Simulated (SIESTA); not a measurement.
Ti2O under changes of volume

One of the cells (11.596 Å³/atom); the others are scaled copies at fixed shape and fractional positions:

```
CELL_PARAMETERS angstrom
2.91940 0.00000 0.00000
-1.45970 2.52827 0.00000
0.00000 0.00000 4.71300
ATOMIC_POSITIONS crystal
Ti 0.33333 0.66667 0.72126
Ti 0.66667 0.33333 0.27874
O 0.00000 0.00000 0.00000
```

- Program: SIESTA 5.4.2
- Functional: OLYP
- Potentials or basis: PseudoDojo 0.4 standard (PBE files)
- Basis: DZP (energy shift 0.01 Ry)
- Grid cutoff: 800 Ry
- Energy shift: 0.01 Ry
- k mesh: 10 × 10 × 6
- Occupations: fermi-dirac, width 0.05 eV
- Spin: no spin polarisation

| volume (Å³/atom) | energy over the lowest point (meV/atom) | pressure (GPa) | largest force (eV/Å) |
| --- | --- | --- | --- |
| 10.900 | 82.31 | 23.9 | 1.105 |
| 11.132 | 51.83 | 18.2 | 1.108 |
| 11.364 | 29.12 | 13.3 | 1.096 |
| 11.596 | 13.29 | 8.7 | 1.073 |
| 11.828 | ? | ? | ? |
| 12.059 | 0.00 | 0.8 | 1.039 |
| 12.291 | 1.37 | -2.6 | 1.012 |

What does the run at 11.828 Å³/atom give?

Energy over the lowest point 3.76 meV/atom; pressure 4.5 GPa; largest force 1.053 eV/Å.

Worked out: A Birch-Murnaghan fit of order 3 (a polynomial in V^(-2/3)) to the other rows has its minimum at 12.11 Å³/atom with B0 = V·E''(V) = 182 GPa and B' = 4.1 at fixed shape and positions, which overstates the stiffness. It gives 3.79 meV/atom at 11.828 Å³/atom, against the run's 3.76, and -dE/dV = 4.5 GPa, against 4.5.

Energies are extrapolated to zero smearing.

Caveats: semicore shells carry a single zeta, which can move pressures by several GPa and volumes by a few percent; the potentials were made for another functional, which shifts forces and pressure; the basis of atomic orbitals isn't converged, which shifts pressures, moduli and gaps.

Time and hardware: 7 timed runs behind this (OLYP single point; inputs of 3 atoms) needed 50 to 54 s of wall time each (median 52 s), on one thread of Arm Neoverse V2. Launch command of the longest: `siesta < Ti2O.fdf > Ti2O.out 2>&1`. The hosts were shared, so the times are rough.
